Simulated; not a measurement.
K2H4Pt: do the settings matter for the field gradients?

Cell: a computed structure from the Materials Project (it need not be an observed phase).

Space group P4_2/mnm (No. 136); a = 5.5779, c = 8.1116 Å.

```
site  Wyckoff  site symmetry       x       y       z
   K       4d           -4..  0.5000  0.0000  0.2500
  H5       4f           m.2m  0.2092  0.2092  0.0000
  H7       4e           2.mm  0.0000  0.0000  0.2033
  Pt       2a           m.mm  0.0000  0.0000  0.0000
```

One atom of each set is listed.

Reference run. All values are calculated (DFT, PBE, plane waves and PAW, scalar-relativistic, 420 eV cutoff, Γ-centred 6×6×4 k-points, Fermi–Dirac smearing 0.05 eV), not measured.

Question: The input is changed as follows: `hamiltonian.hubbard`: not typed → {sites: [{species: Pt, l: d, u_eff: 5.0}], double_counting: amf}; `scf.n_extra_bands`: not typed → 16. What happens to V_zz (10²¹ V/m²) and η?

Answer: 

```
site  V_zz reference  η reference  V_zz changed  η changed
   K            0.68         0.00          0.69       0.00
  H5            1.21         0.04          1.25       0.04
  H7            1.21         0.03          1.25       0.03
  Pt            70.3         0.01          62.1       0.00
```

The largest change of V_zz is on Pt, from 70.3 to 62.1. In per cent, |V_zz| changes by +2 on K, +4 on H, -12 on Pt (all sites that start above 0.5). At these positions the changed run has forces up to 0.3 eV/Å, so its atoms aren't at their own equilibrium. SCF iterations: 6 and 10.

On the reference run: Spin–orbit coupling is left out, which by the program's warning shifts gradients at and beside heavy atoms such as Pt by some per cent, and by up to a factor of two.

Of two timed runs behind this (inputs of 14 atoms), the shorter took 33 s of wall time and the longer 42 s, on one thread of Arm Neoverse V2. Launch command: `dft run input.yaml --threads 1 --pin off --max-ram 2560MiB --backend cpu --events-out ev --progress --plain --runs-dir out`. The hosts were shared, so the times are rough. The program was a development build.
